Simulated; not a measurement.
# TaRu (Cmmm): settings compared

One crystal, TaRu, is run at these levels: LDA, PBEsol; tasks: relaxation of cell and atoms.

Program: an electronic-structure code. These are calculated values, not measurements. Logs are shortened: lines on timing, memory, paths and dates and some standing lists are left out, and cuts for length are marked.

## 1. The structure

It takes space group Cmmm (No. 65, orthorhombic). The conventional cell has a = 3.308 Å, b = 4.683 Å, c = 4.162 Å, α = 90.00°, β = 90.00°, γ = 90.00°. Around Ta (site symmetry mmm) lie 4 Ru at 2.66 Å and 4 Ta at 2.87 Å. Around Ru (site symmetry mmm) lie 4 Ta at 2.66 Å and 4 Ru at 2.87 Å.

The cell comes from a database or a generator and needn't be the stable form of this composition.

## 2. Relaxation of cell and atoms, LDA

The input, input.yaml:

```yaml
crystal:
  lattice:
    - [1.654122, -2.341613, 0.0]
    - [1.654122, 2.341613, 0.0]
    - [0.0, 0.0, 4.162423]
  atoms:
    - { symbol: Ta, position: [0.5, 0.5, 0.5] }
    - { symbol: Ru, position: [0.0, 0.0, 0.0] }
hamiltonian:
  xc: lda
  pseudopotentials: { kind: paw }
kpoints:
  mp_grid: { grid: [10, 10, 7] }
scf:
  occupations: { method: fermi_dirac, width: 0.05 }
output:
  forces: true
  stress: true
  eigenvalues: true
  write_density: true
  write_potential: true
  elf: true
  volumetric_format: npy
relax:
  f_tol: 0.01
  max_steps: 40
  cell: { stress_tol: 0.05 }
```

Potentials or basis: built-in PAW.

Run with:

```console
> dft run input.yaml --threads 2 --pin off --max-ram 5632MiB --backend cpu --events-out ev --progress --plain --runs-dir out
```

The log of the run:

```text
Warning: RAYON_NUM_THREADS=2 ignored (pool sized by the plan → 2); use --threads N
Engine: dft, aarch64-unknown-linux-gnu
Pseudopotentials: kind: paw
Pseudopotential: Ta, paw, valence charge 13, recommended cutoff 420 eV (normal), Ta.paw
Pseudopotential: Ru, paw, valence charge 16, recommended cutoff 420 eV (normal), Ru.paw
Functional definition: SPW92
  exchange = slater_x
  correlation = pw_c
Crystal: 2 atoms, lattice volume = 32.245 Å³
Basis set: ecut = 420 eV, 627 PW (Γ)
Bands: 19, of which v1, the nominal top of the filled ones, is band 15 counted from 1 (14 counted from 0)
Symmetry: 8 space group operations
Space group: Cmmm (ITA 65), of the structure as read, at distance tolerance 3.2e-5 Å
k-points: 124 of 700
Non-local potential: Ta, projectors of the file, l = 0: 3, l = 1: 2, l = 2: 2, l = 3: 1
Non-local potential: Ru, projectors of the file, l = 0: 3, l = 1: 2, l = 2: 2, l = 3: 1
PAW form: soft (Blöchl's): semilocal exchange-correlation on the pseudo side does not see the compensation charge
PAW frozen core: Ta, regenerated for the run's functional, and the local potential with it (the file was generated under x = pbe(κ = 0.804, μ = 0.2195149727645171), c = pbe(β = 0.06672455060314922))
PAW frozen core: Ru, regenerated for the run's functional, and the local potential with it (the file was generated under x = pbe(κ = 0.804, μ = 0.2195149727645171), c = pbe(β = 0.06672455060314922))
PAW one-centre angular grid: Ta, 590 points (default); XC on 64 Gauss nodes
PAW one-centre angular grid: Ru, 590 points (default); XC on 64 Gauss nodes
Initial density: superposition of atomic densities (neutral atoms: chi_scale 0, normalization atom), corrected by the library's trained network
Initial wavefunctions: pseudopotential atomic-orbital guess
Functional: x = slater, c = lda
SCF iter   1: F=—  HF=-15441.056855 eV  |F-HF|=—  |Δ(HF+E_count)|=         —  Δρ=1.85e-2  dr2=2.12e-1  ethr=1.77e-3  ⟨swp⟩=5.5  Hψ=10211  notcnv=0
preconditioner: auto → none  [metal: Δε(μ)=0.009 eV  Ē_g=5.393 eV  σ=0.050 eV  W_gap=0.04  n_scr=6 (ndim 8)  ℏωp=23.6 eV  f_vac=0.000  D(μ)=2.19/eV (n_scr^D=22)  sad-step TF]
SCF iter   2: F=—  HF=-15441.049759 eV  |F-HF|=—  |Δ(HF+E_count)|=   7.10e-3  Δρ=1.35e-2  dr2=1.32e-1  ethr=7.32e-4  ⟨swp⟩=1.0  Hψ=3349  notcnv=0
SCF iter   3: F=—  HF=-15441.037336 eV  |F-HF|=—  |Δ(HF+E_count)|=   1.24e-2  Δρ=3.20e-3  dr2=3.28e-3  ethr=4.56e-4  ⟨swp⟩=1.9  Hψ=2603  notcnv=0
SCF iter   4: F=—  HF=-15441.036843 eV  |F-HF|=—  |Δ(HF+E_count)|=   4.93e-4  Δρ=1.00e-3  dr2=1.09e-4  ethr=1.13e-5  ⟨swp⟩=2.4  Hψ=4006  notcnv=0
SCF iter   5: F=—  HF=-15441.036823 eV  |F-HF|=—  |Δ(HF+E_count)|=   1.99e-5  Δρ=7.80e-5  dr2=1.37e-6  ethr=3.76e-7  ⟨swp⟩=2.6  Hψ=4104  notcnv=0
SCF iter   6: F=—  HF=-15441.036823 eV  |F-HF|=—  |Δ(HF+E_count)|=   7.94e-7  Δρ=2.63e-5  dr2=2.13e-7  ethr=3.45e-10  ⟨swp⟩=10.0  Hψ=17329  notcnv=0
SCF iter   7: F=-15441.036823 eV  HF=-15441.036823 eV  |F-HF|=3.27e-11  |Δ(HF+E_count)|=   6.99e-8  Δρ=4.89e-6  dr2=2.57e-9  ethr=3.45e-10  ⟨swp⟩=8.1  Hψ=13490  notcnv=0
SCF 1 converged in 7 iterations: F = -15441.036823 eV  dr2 = 2.57e-9
relax step   1: F+E_penalty+E_count = -15441.03682258 eV  Δ(F+E_penalty+E_count) = +0.000e0 eV  max|allowed force component| = 4.226e-30 eV/Å  Δτ_max = 0.0000 Å  P = -13.982 GPa  Ω = 32.245 Å³  (7 SCF iters, dr2 threshold 1.00e-7 eV, accepted)
Crystal: 2 atoms, lattice volume = 28.792 Å³
Basis set: ecut = 420 eV, 571 PW (Γ)
Initial density: handed on by an earlier stage of this run
Initial wavefunctions: those handed on with the density
SCF iter   1: F=—  HF=-15441.157667 eV  |F-HF|=—  |Δ(HF+E_count)|=         —  Δρ=3.97e-2  dr2=1.07e0  ethr=3.10e-3  ⟨swp⟩=4.9  Hψ=9896  notcnv=0
preconditioner: auto → none  [metal: Δε(μ)=0.013 eV  Ē_g=6.071 eV  σ=0.050 eV  W_gap=0.07  n_scr=6 (ndim 8)  ℏωp=25.0 eV  f_vac=0.000  D(μ)=1.84/eV (n_scr^D=22)]
SCF iter   2: F=—  HF=-15441.060963 eV  |F-HF|=—  |Δ(HF+E_count)|=   9.67e-2  Δρ=1.50e-2  dr2=1.39e-1  ethr=3.10e-3  ⟨swp⟩=1.1  Hψ=3362  notcnv=0  defer=1
SCF iter   3: F=—  HF=-15441.044318 eV  |F-HF|=—  |Δ(HF+E_count)|=   1.66e-2  Δρ=3.34e-3  dr2=5.45e-3  ethr=4.80e-4  ⟨swp⟩=2.0  Hψ=2876  notcnv=0  defer=9
[... 250 lines left out ...]
iter 4 did not close the SCF: its close was put off for the readings that it lacked (scf_convergence_deferred on its scf_iter line)
SCF iter   4: F=-15441.475718 eV  HF=-15441.475718 eV  |F-HF|=6.55e-11  |Δ(HF+E_count)|=  2.18e-11  Δρ=6.25e-7  dr2=1.00e-10  ethr=4.07e-12  ⟨swp⟩=2.4  Hψ=4198  notcnv=0
iter 5 did not close the SCF: its close was put off for the readings that it lacked (scf_convergence_deferred on its scf_iter line)
SCF iter   5: F=-15441.475718 eV  HF=-15441.475718 eV  |F-HF|=3.64e-12  |Δ(HF+E_count)|=  3.27e-11  Δρ=1.25e-7  dr2=1.03e-12  ethr=1.00e-12  ⟨swp⟩=2.2  Hψ=3243  notcnv=0
SCF iter   6: F=-15441.475718 eV  HF=-15441.475718 eV  |F-HF|=3.64e-12  |Δ(HF+E_count)|=  7.28e-12  Δρ=1.74e-8  dr2=6.21e-14  ethr=1.00e-12  ⟨swp⟩=3.5  Hψ=9014  notcnv=0
SCF 21 converged in 6 iterations: F = -15441.475718 eV  dr2 = 6.21e-14
relax step  21: F+E_penalty+E_count = -15441.47571780 eV  Δ(F+E_penalty+E_count) = -3.822e-6 eV  max|allowed force component| = 1.775e-30 eV/Å  Δτ_max = 0.0000 Å  P = +0.000 GPa  Ω = 30.351 Å³  energy of the carried Pulay correction = -2.894e-7 eV  (6 SCF iters, accepted)
iter 1 solved again at ethr=3.03e-8 eV; its pass at ethr=3.10e-3 eV (dr2=8.79e-6 eV) is discarded
SCF iter   1: F=—  HF=-15441.475719 eV  |F-HF|=—  |Δ(HF+E_count)|=         —  Δρ=1.03e-6  dr2=1.86e-10  ethr=3.03e-8  ⟨swp⟩=3.1  Hψ=17093  notcnv=0
eigensolver tolerance schedule: the retry pair's looser diagonalisation over-reported the residual by 47383.43 of it (diagonalisation noise at 0.86 of the residual, at the tolerance the schedule requests for it); recorded, not acted on — ethr = c·dr2/N_el stays at c = 1.0e-1
SCF iter   2: F=—  HF=-15441.475718 eV  |F-HF|=—  |Δ(HF+E_count)|=   1.05e-6  Δρ=5.81e-7  dr2=8.05e-11  ethr=1.00e-12  ⟨swp⟩=3.2  Hψ=6002  notcnv=0
SCF iter   3: F=—  HF=-15441.475718 eV  |F-HF|=—  |Δ(HF+E_count)|=  1.09e-11  Δρ=3.95e-7  dr2=2.60e-11  ethr=1.00e-12  ⟨swp⟩=1.0  Hψ=2356  notcnv=0
iter 4 did not close the SCF: its close was put off for the readings that it lacked (scf_convergence_deferred on its scf_iter line)
SCF iter   4: F=-15441.475718 eV  HF=-15441.475718 eV  |F-HF|=0.00e0  |Δ(HF+E_count)|=    0.00e0  Δρ=6.50e-8  dr2=4.22e-13  ethr=1.00e-12  ⟨swp⟩=1.0  Hψ=2356  notcnv=0
iter 5 did not close the SCF: its close was put off for the readings that it lacked (scf_convergence_deferred on its scf_iter line)
SCF iter   5: F=-15441.475718 eV  HF=-15441.475718 eV  |F-HF|=1.82e-12  |Δ(HF+E_count)|=    0.00e0  Δρ=2.79e-8  dr2=2.14e-13  ethr=1.00e-12  ⟨swp⟩=1.0  Hψ=2356  notcnv=0
iter 6 did not close the SCF: its close was put off for the readings that it lacked (scf_convergence_deferred on its scf_iter line)
SCF iter   6: F=-15441.475718 eV  HF=-15441.475718 eV  |F-HF|=3.64e-12  |Δ(HF+E_count)|=    0.00e0  Δρ=1.48e-8  dr2=6.38e-14  ethr=1.00e-12  ⟨swp⟩=1.0  Hψ=2356  notcnv=0
iter 7 did not close the SCF: its close was put off for the readings that it lacked (scf_convergence_deferred on its scf_iter line)
SCF iter   7: F=-15441.475718 eV  HF=-15441.475718 eV  |F-HF|=0.00e0  |Δ(HF+E_count)|=  3.64e-12  Δρ=6.60e-9  dr2=1.36e-14  ethr=1.00e-12  ⟨swp⟩=1.0  Hψ=2356  notcnv=0
SCF iter   8: F=-15441.475718 eV  HF=-15441.475718 eV  |F-HF|=1.82e-12  |Δ(HF+E_count)|=  3.64e-12  Δρ=3.69e-9  dr2=4.34e-15  ethr=1.00e-12  ⟨swp⟩=2.0  Hψ=6961  notcnv=0
SCF 22 converged in 8 iterations: F = -15441.475718 eV  dr2 = 4.34e-15
relax step  22: F+E_penalty+E_count = -15441.47571787 eV  Δ(F+E_penalty+E_count) = -6.693e-8 eV  max|allowed force component| = 1.775e-30 eV/Å  Δτ_max = 0.0000 Å  P = +0.000 GPa  Ω = 30.351 Å³  stress off target by 6.15e-3 GPa  SCF on the basis re-selected at this cell (its energy is not comparable with the rows above)  (8 SCF iters)
basis re-selected at this cell: Δ(F+E_penalty+E_count) = -6.693e-8 eV, ΔP = +0.000 GPa vs the last step (what re-selecting the basis moved, of the pressure what is left beyond the Pulay correction that the steps carried, after the strain that the cell walked since its last selection, with what the two solves' SCF thresholds leave and, on support functions, any second-order correction that the steps lacked; it is no measure of the basis error at this ecutwfc). This SCF's stress stands 6.15e-3 GPa from its target on what of the cell is left free (relax.cell.stress_tol is 5.00e-2 GPa) and its largest allowed force component is 1.77e-30 eV/Å (relax.f_tol is 1.00e-2 eV/Å): within both
SCF converged after 8 iterations
Free energy (F): -15441.475718 eV
Harris-Foulkes:  -15441.475718 eV  (|F-HF|=1.82e-12)
Internal energy: -15441.461187 eV  (E = F + TS)
E sigma→0 (E₀):  -15441.468452 eV
Entropy (-TS):   -0.014531 eV (-7.266 meV/atom)
Fermi energy:    22.040827 eV
--- Per-component energies (eV) ---
  E_band       = -152.041127
  E_kinetic    = 884.027371
  E_local      = -1872.162369  (includes V_loc(G=0)·N_el)
  E_nonlocal   = 369.282976
  E_hartree    = 627.500616
  E_xc         = -407.733271
  E_vxc        = -444.736668  (∫ρ·V_xc dr)
  E_paw        = -11490.670133  (= ΣΔE_a)
  E_vpaw       = -343.453590  (= ΣTr[D̂ρ^β])
  E_aug_tail   = -0.000077  (compensation charges beyond the density's cutoff)
  E_ewald      = -3552.536887
  E_core_change = 0.830588  (= ΣΔE_core)
  E_smearing   = -0.014531  (= −TS)
  E_closure    = -0.000000  (closes the sum)
  Σ components = -15441.475718   (vs F -15441.475718, Δ=0.00e0)
--- Forces (eV/Å), atoms counted from 1 ---
  atom   1  Ta     0.00000000     0.00000000     0.00000000
  atom   2  Ru    -0.00000000    -0.00000000     0.00000000
  max |Σ_I F_I| component: 2.76e-30 eV/Å
--- Stress (GPa, compression-positive) ---
        0.004053       0.000000       0.000000
        0.000000      -0.006153      -0.000000
        0.000000      -0.000000       0.003184
  P = ⅓ Tr σ = 0.0004 GPa (0.004 kbar)
--- Band table (eV; the first three rows and the last of 124) ---
  k-point 0: bands = ["-50.6910", "-46.1671", "-20.7628", "-20.7031", "-20.7031", "-12.6274", "-12.4344", "-12.4343", "13.2591", "15.9270", "16.1993", "19.6255", "19.6266", "20.6962", "22.3590", "24.0322", "26.6522", "26.7996", "26.8010"]
  k-point 1: bands = ["-50.6899", "-46.1673", "-20.7679", "-20.7008", "-20.7007", "-12.6681", "-12.4375", "-12.4375", "13.6567", "16.1991", "16.3957", "19.7086", "19.7096", "20.8018", "21.8920", "23.9152", "25.8203", "25.8213", "26.4245"]
  k-point 2: bands = ["-50.6873", "-46.1677", "-20.7793", "-20.6954", "-20.6953", "-12.7588", "-12.4446", "-12.4446", "14.7384", "16.8316", "16.9611", "19.9560", "19.9566", "20.7816", "21.0676", "23.3000", "24.2617", "24.2622", "25.8604"]
  k-point 123: bands = ["-50.6531", "-46.1088", "-20.8743", "-20.8743", "-20.7527", "-12.9375", "-12.9375", "-12.7180", "17.9406", "18.4148", "18.4160", "18.4164", "19.7882", "19.7890", "21.9268", "22.5493", "25.7596", "27.6310", "30.1918"]
--- Relaxed structure (19 steps of the walk, 19 accepted, 3 SCFs on fresh bases) ---
  F+E_penalty+E_count = -15441.47571787 eV   max|allowed force component| = 1.775e-30 eV/Å   (the final SCF, on the basis selected at the relaxed cell)
  cell:  # Å, volume = 30.3508 Å³
    - [2.114642844295452, -2.1148181584457473, -2.9053741176011497e-31]
    - [2.114642844295452, 2.1148181584457473, 2.9605484394256786e-31]
    - [6.942017159913873e-33, 5.213596560914909e-31, 3.393358855470972]
  atoms:
    - { symbol: Ta, position: [0.5, 0.5, 0.5] }
    - { symbol: Ru, position: [-2.8126452172833163e-35, -1.013470138674222e-35, 2.635549485807631e-82] }
```

Wall time 53 s (2 threads of Arm Neoverse V1, shared host); peak memory 0.37 GiB.

Results:

```yaml
Free_energy: -15441.4757 eV
Relaxed_volume: 15.18 Å³/atom
Relaxed_cell: a = 2.991 Å, b = 2.991 Å, c = 3.393 Å, α = 90.00°, β = 90.00°, γ = 90.00°
Space_group_after_relaxing_to_0.05_Å: P4/mmm (No. 123)
Energy_gained_by_relaxing: 219.4 meV/atom
Ionic_steps: 22
Pressure_after_relaxing: 0.0 GPa
Band_gap_on_the_k_mesh: none (metal or under the smearing width)
```

Step by step:
```tsv
step	energy change (eV)	largest force (eV/Å)	volume (Å³)
1	0.0000	0.0000	32.24
2	-0.0067	0.0000	28.79
3	-0.0861	0.0000	30.57
4	-0.0871	0.0000	30.43
5	-0.0872	0.0000	30.40
6	-0.0878	0.0000	30.38
7	-0.0905	0.0000	30.34
8	-0.1111	0.0000	30.10
9	-0.1718	0.0000	30.02
10	-0.2665	0.0000	29.95
11	-0.3547	0.0000	29.76
12	-0.3616	0.0000	30.37
13	-0.3730	0.0000	30.16
14	-0.3732	0.0000	30.15
15	-0.3732	0.0000	30.15
16	-0.4216	0.0000	30.15
17	-0.4365	0.0000	30.16
18	-0.4375	0.0000	30.55
19	-0.4388	0.0000	30.35
20	-0.4389	0.0000	30.35
21	-0.4389	0.0000	30.35
22	-0.4389	0.0000	30.35
```

Final structure:
```cif
data_structure
_symmetry_space_group_name_H-M 'P 1'
_symmetry_Int_Tables_number 1
_cell_length_a 2.9907
_cell_length_b 2.9907
_cell_length_c 3.3934
_cell_angle_alpha 90.000
_cell_angle_beta 90.000
_cell_angle_gamma 90.005
_cell_volume 30.35
loop_
_atom_site_label
_atom_site_type_symbol
_atom_site_fract_x
_atom_site_fract_y
_atom_site_fract_z
_atom_site_occupancy
Ta1 Ta 0.50000 0.50000 0.50000 1
Ru1 Ru 0.00000 0.00000 0.00000 1
```

Caveat: the plane-wave basis is chosen anew once the cell has moved, so the energies of steps on either side of that aren't comparable; the PAW data sets come from PBE, with cores solved anew for the run's functional, which leaves a small shift of forces and pressure. Spin-orbit coupling is left out, which matters for the levels of Ta.

## 3. Relaxation of cell and atoms, PBEsol

Changes to input.yaml since step 2:

```diff
@@ -9,3 +9,3 @@
 hamiltonian:
-  xc: lda
+  xc: pbesol
   pseudopotentials: { kind: paw }
```

Potentials or basis: built-in PAW.

Run with:

```console
> dft run input.yaml --threads 2 --pin off --max-ram 5632MiB --backend cpu --events-out ev --progress --plain --runs-dir out
```

It took 51 s on 2 threads of Arm Neoverse V1, shared host; peak memory 0.37 GiB.

Results (log left out):

```yaml
Free_energy: -15623.5985 eV
Relaxed_volume: 15.49 Å³/atom
Relaxed_cell: a = 3.015 Å, b = 3.015 Å, c = 3.409 Å, α = 90.00°, β = 90.00°, γ = 90.01°
Space_group_after_relaxing_to_0.05_Å: P4/mmm (No. 123)
Energy_gained_by_relaxing: 200.8 meV/atom
Ionic_steps: 20
Pressure_after_relaxing: 0.0 GPa
Band_gap_on_the_k_mesh: none (metal or under the smearing width)
```

Step by step:
| step | energy change (eV) | largest force (eV/Å) | volume (Å³) |
| --- | --- | --- | --- |
| 1 | 0.0000 | 0.0000 | 32.24 |
| 2 | -0.0357 | 0.0000 | 31.18 |
| 3 | -0.0363 | 0.0000 | 31.05 |
| 4 | -0.0365 | 0.0000 | 31.05 |
| 5 | -0.0369 | 0.0000 | 31.05 |
| 6 | -0.0396 | 0.0000 | 31.08 |
| 7 | -0.0481 | 0.0000 | 31.14 |
| 8 | -0.0845 | 0.0000 | 31.20 |
| 9 | -0.1648 | 0.0000 | 31.07 |
| 10 | -0.2666 | 0.0000 | 30.86 |
| 11 | -0.3235 | 0.0000 | 30.71 |
| 12 | -0.3295 | 0.0000 | 30.81 |
| 13 | -0.3301 | 0.0000 | 30.76 |
| 14 | -0.3301 | 0.0000 | 30.76 |
| 15 | -0.3816 | 0.0000 | 30.76 |
| 16 | -0.3983 | 0.0000 | 30.90 |
| 17 | -0.4013 | 0.0000 | 30.91 |
| 18 | -0.4015 | 0.0000 | 31.00 |
| 19 | -0.4015 | 0.0000 | 30.99 |
| 20 | -0.4016 | 0.0000 | 30.99 |

Final structure:
```
Ta Ru
1.0
     2.13171   -2.13216    0.00000
     2.13171    2.13216    0.00000
     0.00000    0.00000    3.40872
Ta Ru
1 1
Direct
  0.50000 0.50000 0.50000
  0.00000 0.00000 0.00000
```

Levels at points of the mesh, in eV from the Fermi level:
| k point | band 11 | band 12 | band 13 | band 14 | band 15 | band 16 | band 17 | band 18 |
| --- | --- | --- | --- | --- | --- | --- | --- | --- |
| (0.00, 0.00, 0.00) | -5.71 | -2.36 | -2.35 | -1.35 | 0.35 | 1.95 | 4.51 | 4.64 |
| (0.00, -0.50, 0.00) | -3.56 | -2.63 | -2.07 | -1.93 | -1.13 | -0.79 | 0.58 | 1.92 |
| (-0.50, -0.50, 0.00) | -4.70 | -4.69 | 0.43 | 1.38 | 1.58 | 1.58 | 3.27 | 4.86 |

Caveat: the plane-wave basis is chosen anew once the cell has moved, so the energies of steps on either side of that aren't comparable; the PAW data sets come from PBE, with cores solved anew for the run's functional, which leaves a small shift of forces and pressure. The run has no spin-orbit coupling, so splittings on Ta are missing.
